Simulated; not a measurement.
## Na2S with Pb replacing Na — gradients around a point defect

Defect: Pb replacing Na, cell charge +1, 24 atoms; a supercell of Na2S (antifluorite type, Fm-3m) built from a COD entry, with all atoms left at the host's positions.

```cif
data_Na15PbS8
_symmetry_space_group_name_H-M 'F-43m'
_symmetry_Int_Tables_number 216
_cell_length_a 13.0940
_cell_length_b 13.0940
_cell_length_c 13.0940
_cell_angle_alpha 90.000
_cell_angle_beta 90.000
_cell_angle_gamma 90.000
loop_
_atom_site_label
_atom_site_type_symbol
_atom_site_symmetry_multiplicity
_atom_site_Wyckoff_symbol
_atom_site_fract_x
_atom_site_fract_y
_atom_site_fract_z
Pb Pb 4 a 0.5000 0.0000 0.5000
Na2 Na 24 g 0.7500 0.0000 0.7500
Na8 Na 4 b 0.0000 0.5000 0.0000
Na9 Na 4 d 0.7500 0.7500 0.7500
Na10 Na 24 f 0.0000 0.7500 0.0000
Na16 Na 4 c 0.2500 0.2500 0.2500
S17 S 16 e 0.3750 0.1250 0.3750
S20 S 16 e 0.8750 0.8750 0.6250
```

One atom of each set is listed; the run and its k-mesh use a cell of 24 atoms with edges of 9.26, 9.26, 9.26 Å.

Level of theory: DFT, PBE, plane waves and PAW, scalar-relativistic, 420 eV cutoff, Γ-centred 3×3×3 k-points, Fermi–Dirac smearing 0.01 eV, cell charge +1.

Conventions: |V_zz| ≥ |V_yy| ≥ |V_xx|, η = (V_xx − V_yy)/V_zz, C_Q = eQV_zz/h.

Moments used: Q(33S) = -69.40 mb; Q(23Na) = 104.0 mb. A dash for C_Q marks nuclei without such a moment.

Task: What gradients do the nuclei at and around the defect feel?

Result: The run is not spin-polarised.

```json
{"site": "Pb", "atoms alike": "1", "distance (Å)": "0.00", "to the next image (Å)": "9.26", "V_zz (10²¹ V/m²)": "0.00", "η": "–", "C_Q (MHz)": "–"}
{"site": "S17", "atoms alike": "4", "distance (Å)": "2.83", "to the next image (Å)": "7.13", "V_zz (10²¹ V/m²)": "4.53", "η": "0.00", "C_Q (MHz)": "-7.60"}
{"site": "Na10", "atoms alike": "6", "distance (Å)": "3.27", "to the next image (Å)": "7.32", "V_zz (10²¹ V/m²)": "-0.18", "η": "0.42", "C_Q (MHz)": "-0.449"}
{"site": "Na2", "atoms alike": "6", "distance (Å)": "4.63", "to the next image (Å)": "4.63", "V_zz (10²¹ V/m²)": "-0.20", "η": "0.62", "C_Q (MHz)": "-0.512"}
{"site": "S20", "atoms alike": "4", "distance (Å)": "5.43", "to the next image (Å)": "5.43", "V_zz (10²¹ V/m²)": "-0.83", "η": "0.00", "C_Q (MHz)": "1.39"}
{"site": "Na9", "atoms alike": "1", "distance (Å)": "5.67", "to the next image (Å)": "5.67", "V_zz (10²¹ V/m²)": "0.00", "η": "–", "C_Q (MHz)": "0"}
{"site": "Na16", "atoms alike": "1", "distance (Å)": "5.67", "to the next image (Å)": "5.67", "V_zz (10²¹ V/m²)": "0.00", "η": "–", "C_Q (MHz)": "0"}
{"site": "Na8", "atoms alike": "1", "distance (Å)": "6.55", "to the next image (Å)": "6.55", "V_zz (10²¹ V/m²)": "0.00", "η": "–", "C_Q (MHz)": "0"}
```

In the pure host every site is cubic and has no gradient, so all of these come from the defect and its images.

The impurity has 4 S at 2.83 Å.

The defect repeats with the cell of 24 atoms, so it feels its images. Na2, S20, Na9, Na16 and Na8 lie about as near to a second image as to the first, so V_zz and η there (zeros too) aren't those beside a lone defect. A uniform background compensates the cell's charge. Without spin–orbit coupling the gradients at and beside Pb can be off by some per cent, at some sites by more. The neighbours have not yet relaxed around the defect (largest force 0.36 eV/Å), and relaxing can change the values around it severalfold.

Timing: the run behind this (24 atoms in its input) took 39 s (wall time) on one thread of Arm Neoverse V2, with a peak memory of 0.88 GiB. Command: `dft run input.yaml --threads 1 --pin off --max-ram 3072MiB --backend cpu --events-out ev --progress --plain --runs-dir out`. The machine was shared, so the time is rough. The program was a development build.
